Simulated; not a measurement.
# MgV2O6 — Mg-25 NMR of the central transition

Cell: a Materials Project structure (computed, not necessarily an observed phase), atoms as given.

Space group P2_1 (No. 4); a = 5.2170, b = 4.8726, c = 7.9763 Å, β = 90.06°.

```csv
site,Wyckoff,site symmetry,x,y,z
Mg,2a,1,0.6891,0.4367,0.7484
V3,2a,1,0.2386,0.5138,0.5490
V5,2a,1,0.7627,0.9596,0.9798
O7,2a,1,0.9515,0.3086,0.9337
O9,2a,1,0.4661,0.2428,0.5518
O11,2a,1,0.5199,0.7403,0.0655
O13,2a,1,0.0568,0.8165,0.4348
O15,2a,1,0.7696,0.8449,0.7784
O17,2a,1,0.2763,0.6256,0.7455
```

One atom of each set is listed.

Method: Kohn–Sham DFT, r2SCAN, plane waves and PAW, scalar-relativistic, 500 eV cutoff, Γ-centred 4×4×3 k-points, Fermi–Dirac smearing 0.02 eV.

Mg-25 has I = 5/2 and Q = 199.4 mb (Pyykkö 2018); at 11.7 T its Larmor frequency is ν₀ = 30.5 MHz. Only the quadrupole interaction is simulated: positions count from each site's isotropic chemical shift, and shift anisotropy, dipolar and J coupling are left out.

Simulated pattern of one Mg site (static powder, Gaussian broadening 1 kHz):

(offset (kHz), height): (-19.83, 0), (-18.85, 3), (-17.86, 24), (-16.87, 34), (-15.88, 36), (-14.89, 37), (-13.90, 39), (-12.92, 40), (-11.93, 42), (-10.94, 44), (-9.95, 46), (-8.96, 49), (-7.97, 52), (-6.98, 56), (-6.00, 61), (-5.01, 68), (-4.02, 80), (-3.03, 100), (-2.04, 94), (-1.05, 84), (-0.07, 83), (0.92, 86), (1.91, 94), (2.90, 89), (3.89, 50), (4.88, 39), (5.87, 36), (6.85, 33), (7.84, 31), (8.83, 21), (9.82, 3), (10.81, 0)

Problem. Which |C_Q| and η does the pattern imply?

Solution. The pattern spans 27.3 kHz before broadening and its centre of gravity is at -3.70 kHz, which fixes P_Q; the places of the horns and steps fix η. That gives P_Q = 4.34 MHz, |C_Q| = 4.00 MHz and η = 0.73. The sign of C_Q can't be read from the pattern.

At this cell the r2SCAN pressure is -10 GPa, so with r2SCAN the cell would shrink if it were relaxed. The entry's cell may itself be off. The largest force is 1.6 eV/Å, so the atoms aren't at the calculated equilibrium and relaxing them would move these values.

The run took 2.2 min of wall time (2.2 min of CPU time) and 0.88 GiB at its peak, on 1 thread of Arm Neoverse V1 (aarch64; 8 cores open to the job, memory cap 2.5 GiB, no GPU), a shared host with a load of 0.3 a core.
